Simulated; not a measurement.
Here is a calculation.

File input.yaml:

```yaml
crystal:
  lattice:
    - [3.63966418, 0.0, 0.0]
    - [-1.81983209, 3.1520416411, 0.0]
    - [0.0, 0.0, 6.05556247]
  atoms:
    - { symbol: Hf, position: [0.0, 0.0, 0.0] }
    - { symbol: S, position: [0.3333333333, 0.6666666667, 0.23604795] }
    - { symbol: S, position: [0.6666666667, 0.3333333333, 0.76395205] }
hamiltonian:
  xc: pbesol
  pseudopotentials: { kind: paw }
kpoints:
  mp_grid: { grid: [8, 8, 5] }
scf:
  occupations: { method: fixed }
output:
  eigenvalues: true
dielectric:
  method: response
```

Potentials or basis: built-in PAW.

Command:

```bash
$ dft run input.yaml --threads 2 --pin off --max-ram 5632MiB --backend cpu --events-out ev --progress --plain --runs-dir out
```

**Question.** Estimate the electronic dielectric tensor (diagonal).

**Answer.** 10.19, 10.19, 4.70.

**Question.** Estimate the Born charges (mean of the diagonal).

**Answer.** Hf +5.10; S -2.55 e.

**Question.** What does it give for the band gap on the k mesh?

**Answer.** 1.11 eV, indirect (least direct gap 1.83 eV).

Born effective charge tensors (e):
atom 1, Hf
```
6.79 0.00 0.00
0.00 6.79 0.00
0.00 0.00 1.72
```
atom 2, S
```
-3.39  0.00  0.00
 0.00 -3.39  0.00
 0.00  0.00 -0.86
```
atom 3, S
```
-3.39  0.00  0.00
 0.00 -3.39  0.00
 0.00  0.00 -0.86
```

Caveat: odd divisions of the mesh miss points on the zone boundary, where band edges often lie, so the gap on the mesh can be too wide; spin-orbit coupling is left out, which moves the levels of the heavy elements.

The gap isn't set beside the measured one, since this odd mesh misses points on the zone boundary.

The run behind this (3 atoms in its input) took 2.4 min of wall time on 2 threads of Intel Xeon at 2.7 GHz, with a peak memory of 1.9 GiB. The host was shared with other jobs. The program was a development build.
